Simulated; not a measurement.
## Calculated ²⁷Al NMR of the central transition for NaAlBP2H3O10

Cell: a computed structure from the Materials Project (it need not be an observed phase), taken as it stands.

Space group C2/c (No. 15); a = 10.5661, b = 8.0805, c = 9.1128 Å, β = 116.99°.

| site | Wyckoff | site symmetry | x | y | z |
| --- | --- | --- | --- | --- | --- |
| Na | 4e | 2 | 0.5000 | 0.6301 | 0.7500 |
| Al | 4d | -1 | 0.2500 | 0.7500 | 0.0000 |
| B | 4e | 2 | 0.5000 | 0.0337 | 0.7500 |
| H7 | 4c | -1 | 0.2500 | 0.2500 | 0.0000 |
| H9 | 8f | 1 | 0.5032 | 0.1830 | 0.5670 |
| P | 8f | 1 | 0.2267 | 0.9348 | 0.6811 |
| O17 | 8f | 1 | 0.6646 | 0.7007 | 0.0447 |
| O19 | 8f | 1 | 0.4328 | 0.8632 | 0.0987 |
| O23 | 8f | 1 | 0.3931 | 0.9228 | 0.7573 |
| O27 | 8f | 1 | 0.1810 | 0.9029 | 0.8156 |
| O31 | 8f | 1 | 0.1780 | 0.1086 | 0.6085 |

One atom of each set is listed; the run and its k-mesh use a cell of 36 atoms with edges of 6.65, 6.65, 9.11 Å.

Computed with an electronic-structure code: DFT, PBE, plane waves and PAW, scalar-relativistic, 420 eV cutoff, Γ-centred 4×4×3 k-points, Fermi–Dirac smearing 0.02 eV.

²⁷Al has I = 5/2 and Q = 146.6 mb (Pyykkö 2018); at 35.2 T its Larmor frequency is ν₀ = 390.8 MHz. Only the quadrupole interaction is simulated: positions count from each site's isotropic chemical shift, and J coupling is left out, as are shift anisotropy and dipolar coupling, which fast spinning averages.

(1) Simulate the second-order pattern (fast magic-angle spinning, Gaussian broadening 0.02 kHz) of site Al (6 O at 1.88–1.95 Å).

Answers

(1) The calculation gives C_Q = -3.64 MHz and η = 0.37, so ν_Q = 0.546 MHz and the centre of gravity lies at -0.544 ppm (-0.213 kHz).

```json
{"offset (kHz)": "-0.5466", "height": "0"}
{"offset (kHz)": "-0.5325", "height": "1"}
{"offset (kHz)": "-0.5184", "height": "5"}
{"offset (kHz)": "-0.5044", "height": "8"}
{"offset (kHz)": "-0.4903", "height": "8"}
{"offset (kHz)": "-0.4762", "height": "9"}
{"offset (kHz)": "-0.4621", "height": "9"}
{"offset (kHz)": "-0.4480", "height": "9"}
{"offset (kHz)": "-0.4340", "height": "9"}
{"offset (kHz)": "-0.4199", "height": "9"}
{"offset (kHz)": "-0.4058", "height": "10"}
{"offset (kHz)": "-0.3917", "height": "15"}
{"offset (kHz)": "-0.3776", "height": "29"}
{"offset (kHz)": "-0.3636", "height": "37"}
{"offset (kHz)": "-0.3495", "height": "40"}
{"offset (kHz)": "-0.3354", "height": "44"}
{"offset (kHz)": "-0.3213", "height": "51"}
{"offset (kHz)": "-0.3072", "height": "66"}
{"offset (kHz)": "-0.2932", "height": "94"}
{"offset (kHz)": "-0.2791", "height": "90"}
{"offset (kHz)": "-0.2650", "height": "74"}
{"offset (kHz)": "-0.2509", "height": "68"}
{"offset (kHz)": "-0.2368", "height": "65"}
{"offset (kHz)": "-0.2228", "height": "63"}
{"offset (kHz)": "-0.2087", "height": "64"}
{"offset (kHz)": "-0.1946", "height": "65"}
{"offset (kHz)": "-0.1805", "height": "68"}
{"offset (kHz)": "-0.1664", "height": "73"}
{"offset (kHz)": "-0.1524", "height": "85"}
{"offset (kHz)": "-0.1383", "height": "100"}
{"offset (kHz)": "-0.1242", "height": "90"}
{"offset (kHz)": "-0.1101", "height": "74"}
{"offset (kHz)": "-0.0960", "height": "65"}
{"offset (kHz)": "-0.0820", "height": "59"}
{"offset (kHz)": "-0.0679", "height": "55"}
{"offset (kHz)": "-0.0538", "height": "51"}
{"offset (kHz)": "-0.0397", "height": "42"}
{"offset (kHz)": "-0.0256", "height": "17"}
{"offset (kHz)": "-0.0116", "height": "1"}
{"offset (kHz)": "0.0025", "height": "0"}
```

Timing: the run behind this (36 atoms in its input) took 70 s on one thread of Intel Xeon Platinum 8259CL (Skylake/Cascade Lake). Launch command: `dft run input.yaml --threads 1 --pin off --max-ram 2560MiB --backend cpu --events-out ev --progress --plain --runs-dir out`. The host was shared with other jobs. The program was a development build.
